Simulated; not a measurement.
# Ge$_{2}$Pt: course of a relaxation

All numbers below come from DFT PBE, scalar-relativistic, plane waves, PAW. Settings: 420 eV cutoff, 6×6×12 k-mesh, Gaussian smearing of 0.10 eV, no spin polarisation.

What was changed: relaxed at 1 GPa.

Spin–orbit coupling is left out, which can shift energies with elements as heavy as these.

Command:

```bash
dft run input.yaml --threads 1 --pin off --max-ram 2560MiB --backend cpu --events-out ev --progress --plain --runs-dir out
```

Input:

```yaml
crystal:
  lattice:
    - [5.8058241289, 0.0, 0.0]
    - [0.0, 6.2525121841, 0.0]
    - [0.0, 0.0, 2.9883183943]
  atoms:
    - { symbol: Ge, position: [0.1692850807, 0.6276623242, 0.0] }
    - { symbol: Ge, position: [0.8307149193, 0.3723376758, 0.0] }
    - { symbol: Ge, position: [0.3307149193, 0.1276623242, 0.5] }
    - { symbol: Ge, position: [0.6692850807, 0.8723376758, 0.5] }
    - { symbol: Pt, position: [0.0, 0.0, 0.0] }
    - { symbol: Pt, position: [0.5, 0.5, 0.5] }
basis:
  ecutwfc: 420
kpoints:
  mp_grid: { grid: [6, 6, 12] }
hamiltonian:
  xc: pbe
scf:
  occupations: { method: gaussian, width: 0.1 }
output:
  forces: true
  stress: true
  eigenvalues: true
relax:
  adjacent_minimum: "off"
  f_tol: 0.008
  max_steps: 50
  cell: { stress_tol: 0.08, p_target: 1.0 }
```

F is the free energy. Steps run on the plane waves of an earlier cell, but the last one, and at times one on the way, on a freshly chosen basis, so a repeated geometry can differ a little in energy. The relaxation lowers the enthalpy F + PV at the target pressure, so F itself can rise.

Steps:

```csv
step,F − F(1) (eV),largest force component (eV/Å),V (Å³/atom),P (GPa)
1,0.0000,0.032,18.080,1.24
2,-0.0017,0.005,18.111,0.89
3,-0.0005,0.003,18.074,1.04
4,-0.0009,0.001,18.084,1.00
5,-0.0009,0.001,18.084,1.00
```

Relaxed structure:

```yaml
crystal:
  lattice:
    - [5.81899, 0.00000, 0.00000]
    - [0.00000, 6.26296, 0.00000]
    - [0.00000, 0.00000, 2.97727]
  atoms:
    - { symbol: Ge, position: [0.16839, 0.62778, 0.00000] }
    - { symbol: Ge, position: [0.83161, 0.37222, 0.00000] }
    - { symbol: Ge, position: [0.33161, 0.12778, 0.50000] }
    - { symbol: Ge, position: [0.66839, 0.87222, 0.50000] }
    - { symbol: Pt, position: [0.00000, 0.00000, 0.00000] }
    - { symbol: Pt, position: [0.50000, 0.50000, 0.50000] }
```

Symmetry: Pnnm, No. 58, orthorhombic system. The conventional cell has a = 5.819 Å, b = 6.263 Å, c = 2.977 Å, α = 90.00°, β = 90.00°, γ = 90.00°. Ge (site symmetry m) has 3 Pt at 2.53 to 2.57 Å and 1 Ge at 2.53 Å as nearest neighbours. Around Pt (site symmetry 2/m) lie 6 Ge at 2.53 to 2.57 Å.

The run converged. The run took 80 s on 1 thread of Intel(R) Xeon(R) 6975P-C (Granite Rapids) (shared host), peak memory 0.76 GiB.